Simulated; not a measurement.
Cell and atoms are relaxed with the symmetry kept. Start:

```
V P
1.0
     4.22805   -1.55329    0.00593
     4.22805    1.55329    0.00593
    -3.50604    0.00000    6.25624
V P
2 4
Cartesian
  -1.1252 0.0000 4.3685
  6.0752 0.0000 1.8996
  3.8492 0.0000 6.0797
  1.1008 0.0000 0.1884
  3.6706 0.0000 2.5157
  1.2795 0.0000 3.7524
```

All numbers below come from DFT PBEsol, scalar-relativistic, plane waves, PAW.

Settings: cutoff 420 eV, Γ-centred mesh 12×12×6 on the computed 6-atom cell, Gaussian smearing of 0.10 eV; no spin polarisation.

Problem. What does it relax to?

Solution. The volume decreases by 0.46 Å³/atom to 13.25 Å³/atom, and the energy falls by 8.0 meV/atom. Final structure:
```
V P
1.0
     4.18879   -1.53161    0.00828
     4.18879    1.53161    0.00828
    -3.46990    0.00000    6.18666
V P
2 4
Direct
  0.15598 0.15598 0.69752
  0.84402 0.84402 0.30248
  0.85699 0.85699 0.97001
  0.14301 0.14301 0.02999
  0.60045 0.60045 0.39963
  0.39955 0.39955 0.60037
```

Timing: the PBEsol cell relaxation behind this (6 atoms in its input) took 3.6 min on one thread (processor not recorded). The program was a development build.
